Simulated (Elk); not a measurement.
# InP (F-43m) in Elk: further runs

Runs on InP. Level: LDA. Tasks: equation of state.

All numbers are computed with Elk 11.2.3 (patched build); they aren't measurements. Logs are shortened: lines on timing, memory, paths and dates and some standing lists are left out, and cuts for length are marked.

**Experimental background.**

From a printed reference work, data compilation, for a bulk crystal of InP: bulk modulus 71 GPa.

The runs below are set against these values where they give the same quantity.

## Step 1: The structure

The structure is cubic, space group F-43m (No. 216). Conventional cell: a = 5.861 Å, b = 5.861 Å, c = 5.861 Å, α = 90.00°, β = 90.00°, γ = 90.00°. In (site symmetry -43m) is surrounded by 4 P at 2.54 Å. Around P (site symmetry -43m) lie 4 In at 2.54 Å.

## Step 2: Equation of state, LDA, 23.66 Å³/atom (volume scaled by 0.94)

The input, elk.in:

```
tasks
  0

xctype
  3

rgkmax
  10.0

gmaxvr
  20.0

lmaxapw
  10

lmaxo
  8

nrmtscf
  1.5

nxlo
  2

lorbcnd
  .true.

nempty
  8

epspot
  1e-06

epsengy
  1e-05

maxscl
  120

stype
  3

swidth
  0.001837466

tforce
  .true.

sppath
  './'

avec
  0.00000000000 5.42479349536 5.42479349536
  5.42479349536 0.00000000000 5.42479349536
  5.42479349536 5.42479349536 0.00000000000

atoms
  2
  'In.in'
  1
  0.0000000000 0.0000000000 0.0000000000   0.000 0.000 0.000
  'P.in'
  1
  0.7500000000 0.7500000000 0.7500000000   0.000 0.000 0.000

ngridk
  8 8 8
```

The input, In.in:

```
 'In'                                       : spsymb
 'indium'                                   : spname
  -49.0000                                  : spzn
   209300.4102                              : spmass
  0.285714E-06    2.4300    54.7600    600    : rminsp, rmt, rmaxsp, nrmt
  16                                        : nstsp
   1   0   1   2.00000  T                   : nsp, lsp, ksp, occsp, spcore
   2   0   1   2.00000  T
   2   1   1   2.00000  T
   2   1   2   4.00000  T
   3   0   1   2.00000  T
   3   1   1   2.00000  T
   3   1   2   4.00000  T
   3   2   2   4.00000  T
   3   2   3   6.00000  T
   4   0   1   2.00000  T
   4   1   1   2.00000  F
   4   1   2   4.00000  F
   4   2   2   4.00000  F
   4   2   3   6.00000  F
   5   0   1   2.00000  F
   5   1   1   1.00000  F
   1                                        : apword
    0.1500   0  F                           : apwe0, apwdm, apwve
   0                                        : nlx
   5                                        : nlorb
   0   2                                    : lorbl, lorbord
    0.1500   0  F                           : lorbe0, lorbdm, lorbve
    0.1500   1  F
   1   2                                    : lorbl, lorbord
    0.1500   0  F                           : lorbe0, lorbdm, lorbve
    0.1500   1  F
   2   2                                    : lorbl, lorbord
    0.1500   0  F                           : lorbe0, lorbdm, lorbve
    0.1500   1  F
   1   2                                    : lorbl, lorbord
    0.1500   0  F                           : lorbe0, lorbdm, lorbve
   -2.7840   0  T
   2   2                                    : lorbl, lorbord
    0.1500   0  F                           : lorbe0, lorbdm, lorbve
   -0.6687   0  T
```

The input, P.in:

```
 'P'                                        : spsymb
 'phosphorus'                               : spname
  -15.0000                                  : spzn
   56461.71230                              : spmass
  0.516398E-06    2.0600    39.7177    400    : rminsp, rmt, rmaxsp, nrmt
   7                                        : nstsp
   1   0   1   2.00000  T                   : nsp, lsp, ksp, occsp, spcore
   2   0   1   2.00000  T
   2   1   1   2.00000  T
   2   1   2   4.00000  T
   3   0   1   2.00000  F
   3   1   1   1.00000  F
   3   1   2   2.00000  F
   1                                        : apword
    0.1500   0  F                           : apwe0, apwdm, apwve
   0                                        : nlx
  4    : nlorb
   0   2                                    : lorbl, lorbord
    0.1500   0  F                           : lorbe0, lorbdm, lorbve
    0.1500   1  F
   1   2                                    : lorbl, lorbord
    0.1500   0  F                           : lorbe0, lorbdm, lorbve
    0.1500   1  F
   0   2                                    : lorbl, lorbord
    0.1500   0  F                           : lorbe0, lorbdm, lorbve
   -0.5151   0  T
   2   2
    0.3000   0  F
    0.3000   1  F
```

Potentials or basis: APW+lo converged.

On the command line:

```sh
$ OMP_NUM_THREADS=2 elk
```

INFO.OUT:

```text
┌─────────────────────────┐
│ Elk code version 11.2.3 │
└─────────────────────────┘

All units are atomic (Hartree, Bohr, etc.)

┌─────────────────────────────────────────────────┐
│ Ground-state run starting from atomic densities │
└─────────────────────────────────────────────────┘

Lattice vectors :
   0.000000000       5.424793495       5.424793495
   5.424793495       0.000000000       5.424793495
   5.424793495       5.424793495       0.000000000

Reciprocal lattice vectors :
 -0.5791174643      0.5791174643      0.5791174643
  0.5791174643     -0.5791174643      0.5791174643
  0.5791174643      0.5791174643     -0.5791174643

Unit cell volume      :    319.2858173
Brillouin zone volume :   0.7768907982

Muffin-tin inner radius fraction :   0.1000000000E-01

Nuclei treated as point charges

Species : 1 (In)
 parameters loaded from : In.in
 name : indium
 nuclear charge    :   -49.00000000
 electronic charge :    49.00000000
 atomic mass :    209300.4102
 muffin-tin radius :    2.430000000
 number of radial points in muffin-tin :    897
 inner part over the whole radius :   0.9853097196E-02
 number on inner part of muffin-tin    :    644
 approximate nuclear radius :   0.8768807633E-04
 number of mesh points to nuclear radius :    337
 atomic positions (lattice), magnetic fields (Cartesian) :
  1 :   0.00000000  0.00000000  0.00000000    0.00000000  0.00000000  0.00000000

Species : 2 (P)
 parameters loaded from : P.in
 name : phosphorus
 nuclear charge    :   -15.00000000
 electronic charge :    15.00000000
 atomic mass :    56461.71230
 muffin-tin radius :    2.060000000
 number of radial points in muffin-tin :    597
 inner part over the whole radius :   0.9971166178E-02
 number on inner part of muffin-tin    :    421
 approximate nuclear radius :   0.6081821256E-04
 number of mesh points to nuclear radius :    199
 atomic positions (lattice), magnetic fields (Cartesian) :
  1 :   0.75000000  0.75000000  0.75000000    0.00000000  0.00000000  0.00000000

Total number of atoms per unit cell :    2
Total muffin-tin volume :    96.72219432
 ratio of muffin-tin to unit cell volume :   0.3029329494

Spin treatment :
 spin-unpolarised

Number of Bravais lattice symmetries :   48
Number of crystal symmetries         :   24
Crystal has no inversion symmetry
Complex Hermitian eigensolver will be used

k-point grid :      8     8     8
k-point offset :    0.000000000       0.000000000       0.000000000
k-point set is reduced with full crystal symmetry group
Total number of k-points :       43

Muffin-tin radius times maximum |G+k| :    10.00000000
 using average radius
Maximum |G+k| for APW functions       :    4.454342984
Maximum (1/2)|G+k|²                   :    9.920585711
Maximum |G| for potential and density :    20.00000000
Constant for pseudocharge density :   12
 order of it for each species :   19  19
 order of it for pair densities of each species (exact exchange by exxq0 0: 21) :   19  16
Radial integration step length :    1

G-vector grid sizes :     49    49    49
Number of G-vectors :    43215

Maximum angular momentum used for
 APW functions            :   10
 outer part of muffin-tin :    8
 inner part of muffin-tin :    2

Total nuclear charge    :   -64.00000000
Total core charge       :    40.00000000
Total valence charge    :    24.00000000
Total excess charge     :    0.000000000
Total electronic charge :    64.00000000

Effective Wigner radius, rₛ :    1.059994670

Number of empty states         :     16
Total number of valence states :     29
Total number of core states    :     40

Conduction state local-orbitals added automatically
Third-order local-orbitals added for an l without core states : F
Total number of local-orbitals :    221

Exchange-correlation functional :      3     0     0
 Perdew-Wang/Ceperley-Alder, Phys. Rev. B 45, 13244 (1992)
 gradient requirement :    0
 local density approximation (LDA)

Smearing type :    3
[... 16 lines left out ...]

Energies :
 Fermi                       :     0.95946975291621E-01
 sum of occupied eigenvalues :     -3732.7978234269
 electron kinetic            :      6513.9558751696
 core electron kinetic       :      6294.3626677384
 Coulomb                     :     -12556.586516502
 Coulomb potential           :     -10010.337361755
 nuclear-nuclear             :     -609.17957954857
 electron-nuclear            :     -13894.832367412
 Madelung                    :     -7551.4178356250
 xc potential                :     -236.41633684162
 exchange                    :     -171.04724506163
 correlation                 :     -5.8469075284711
 electron entropic           :    -0.68684151440415E-09
 total energy                :     -6219.5247939236

Density of states at Fermi energy :   0.1398105586E-04
 (states/Hartree/unit cell)

Estimated indirect band gap :   0.4871618517E-01
 from k-point 1 to k-point 1
Estimated direct band gap   :   0.4871618517E-01
 at k-point 1

Charges :
 core                        :    40.00000000
 valence                     :    24.00000000
 interstitial                :    3.774970672
 muffin-tins (core leakage)
  species : 1 (In)
   atom 1                    :    46.97845739     (  0.3622180725E-03)
  species : 2 (P)
   atom 1                    :    13.24657194     (  0.7285095695E-03)
 total in muffin-tins        :    60.22502933
 total calculated charge     :    63.99902244
 total charge                :    64.00000000
 error                       :   0.9775594883E-03

┌─────────────────┐
│ Loop number : 2 │
└─────────────────┘

Energies :
 Fermi                       :     0.97196607370074E-01
 sum of occupied eigenvalues :     -3732.7769139213
 electron kinetic            :      6513.7201264308
 core electron kinetic       :      6294.1843864991
 Coulomb                     :     -12556.626947261
 Coulomb potential           :     -10010.300748767
 nuclear-nuclear             :     -609.17957954857
 electron-nuclear            :     -13894.950688373
 Madelung                    :     -7551.4765728775
 xc potential                :     -236.19629158539
 exchange                    :     -171.04842458233
 correlation                 :     -5.8469031387388
 electron entropic           :    -0.75267823412416E-09
 total energy                :     -6219.8021485518

Density of states at Fermi energy :   0.1542892830E-04
 (states/Hartree/unit cell)

Estimated indirect band gap :   0.4835100519E-01
 from k-point 1 to k-point 1
Estimated direct band gap   :   0.4835100519E-01
 at k-point 1

Charges :
 core                        :    40.00000000
 valence                     :    24.00000000
 interstitial                :    3.776926574
 muffin-tins (core leakage)
  species : 1 (In)
   atom 1                    :    46.98206720     (  0.3618770918E-03)
  species : 2 (P)
   atom 1                    :    13.24100623     (  0.7289709525E-03)
 total in muffin-tins        :    60.22307343
 total calculated charge     :    63.99902197
 total charge                :    64.00000000
 error                       :   0.9780268450E-03

RMS change in Kohn-Sham potential (target) :   0.1160753218     (  0.1000000000E-05)
Absolute change in total energy (target)   :   0.2773546283     (  0.1000000000E-04)

[... 11 loops left out; their totals and residuals stand in TOTENERGY.OUT and RMSDVS.OUT ...]

┌──────────────────┐
│ Loop number : 14 │
└──────────────────┘

Energies :
 Fermi                       :     0.21268318479356
 sum of occupied eigenvalues :     -3727.7851587317
 electron kinetic            :      6515.7251750490
 core electron kinetic       :      6294.6638442391
 Coulomb                     :     -12557.921456032
 Coulomb potential           :     -10009.001153746
 nuclear-nuclear             :     -609.17957954857
 electron-nuclear            :     -13898.949631808
 Madelung                    :     -7553.4208791587
 xc potential                :     -234.50918003480
 exchange                    :     -171.07683647966
 correlation                 :     -5.8459881895578
 electron entropic           :    -0.70800205570493E-07
 total energy                :     -6219.1191057227

Density of states at Fermi energy :   0.2245565915E-02
 (states/Hartree/unit cell)

Estimated indirect band gap :   0.2991473737E-01
 from k-point 1 to k-point 1
Estimated direct band gap   :   0.2991473737E-01
 at k-point 1

Charges :
 core                        :    40.00000000
 valence                     :    24.00000000
 interstitial                :    3.882637465
 muffin-tins (core leakage)
  species : 1 (In)
   atom 1                    :    47.13706283     (  0.3467739659E-03)
  species : 2 (P)
   atom 1                    :    12.98029971     (  0.7262509659E-03)
 total in muffin-tins        :    60.11736254
 total calculated charge     :    63.99901874
 total charge                :    64.00000000
 error                       :   0.9812565549E-03

RMS change in Kohn-Sham potential (target) :   0.4102608469E-07 (  0.1000000000E-05)
Absolute change in total energy (target)   :   0.7749903489E-05 (  0.1000000000E-04)

Convergence targets achieved

┌──────────────────┐
│ Loop number : 15 │
└──────────────────┘

Energies :
 Fermi                       :     0.21268319356249
 sum of occupied eigenvalues :     -3727.7851595813
 electron kinetic            :      6515.7251743604
 core electron kinetic       :      6294.6638440170
 Coulomb                     :     -12557.921456399
 Coulomb potential           :     -10009.001154253
 nuclear-nuclear             :     -609.17957954857
 electron-nuclear            :     -13898.949632229
 Madelung                    :     -7553.4208792726
 xc potential                :     -234.50917968910
 exchange                    :     -171.07683648762
 correlation                 :     -5.8459881899715
 electron entropic           :    -0.70800104694541E-07
 total energy                :     -6219.1191067869

Density of states at Fermi energy :   0.2245562337E-02
 (states/Hartree/unit cell)

Estimated indirect band gap :   0.2991474321E-01
 from k-point 1 to k-point 1
Estimated direct band gap   :   0.2991474321E-01
 at k-point 1

Charges :
 core                        :    40.00000000
 valence                     :    24.00000000
 interstitial                :    3.882637464
 muffin-tins (core leakage)
  species : 1 (In)
   atom 1                    :    47.13706285     (  0.3467739637E-03)
  species : 2 (P)
   atom 1                    :    12.98029969     (  0.7262508764E-03)
 total in muffin-tins        :    60.11736254
 total calculated charge     :    63.99901874
 total charge                :    64.00000000
 error                       :   0.9812564725E-03

┌──────────────────────────────┐
│ Self-consistent loop stopped │
└──────────────────────────────┘

Warning : core states of species 1 leak from the muffin-tin :   0.3467739637E-03

Warning : core states of species 2 leak from the muffin-tin :   0.7262508764E-03

Wrote STATE.OUT

Forces :
 species :    1 (In)
  atom :    1
   Hellmann-Feynman          :    -0.00000000    0.00000000   -0.00000000
   IBS                       :     0.00000000   -0.00000000    0.00000000
   total force               :    -0.00000000    0.00000000   -0.00000000
   total magnitude           :     0.00000000
 species :    2 (P)
  atom :    1
   Hellmann-Feynman          :    -0.00000000    0.00000000    0.00000000
   IBS                       :     0.00000000   -0.00000000   -0.00000000
   total force               :     0.00000000   -0.00000000    0.00000000
   total magnitude           :     0.00000000
```

Wall time 2.3 min (2 threads of Arm Neoverse V1, shared host); peak memory 0.23 GiB.

Results:

```yaml
Free_energy: -169230.8521 eV
Band_gap_on_the_k_mesh: 0.81 eV, direct
```

Caveat: spin-orbit coupling is left out, which moves the levels of the heavy elements; some core charge leaks from the spheres.

(Continued in part 2 of 2.)
